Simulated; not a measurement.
The system is ZnCdSe2.

```xyz
4
Lattice="4.1505 0.0000 0.0000 0.0000 4.1505 0.0000 0.0000 0.0000 5.9620" Properties=species:S:1:pos:R:3 pbc="T T T"
Cd    0.0000    0.0000    0.0000
Se    2.0752    0.0000    1.6331
Se    0.0000    2.0752    4.3289
Zn    2.0752    2.0752    2.9810
```

The cell comes from a database or a generator and needn't be the stable form of this composition.

Base run:

| Item | Value |
| --- | --- |
| Program | unnamed code |
| Functional | HSE06 form with a typed share of exact exchange |
| Potentials or basis | built-in PAW |
| Cutoff | 420 eV (not typed: the program's choice for these potentials) |
| k mesh | 4 × 4 × 3 |
| Occupations | fermi-dirac, width 0.05 eV |
| Spin | no spin polarisation |

Its results: band gap on the k mesh 1.60 eV, direct; pressure 0.8 GPa; largest force 0.083 eV/Å.

Question: The run is repeated on the same cell with these changes: share of exact exchange from 0.2 to 0.05. What comes out?

Answer: Band gap on the k mesh 0.98 eV, direct; pressure 1.5 GPa; largest force 0.041 eV/Å.

Caveats: odd divisions of the mesh miss points on the zone boundary, where band edges often lie, so the gap on the mesh can be too wide; the PAW data sets come from PBE, with cores solved anew for the run's functional, which leaves a small shift of forces and pressure; the thresholds are loose for stress.

Time and hardware: of two timed runs behind this (inputs of 4 atoms), the shorter needed 52 s of wall time and the longer 86 s, on 2 threads of Intel Xeon at 2.7 GHz. Launch command: `dft run input.yaml --threads 2 --pin off --max-ram 5632MiB --backend cpu --events-out ev --progress --plain --runs-dir out`. The hosts were shared with other jobs. The program was a development build.
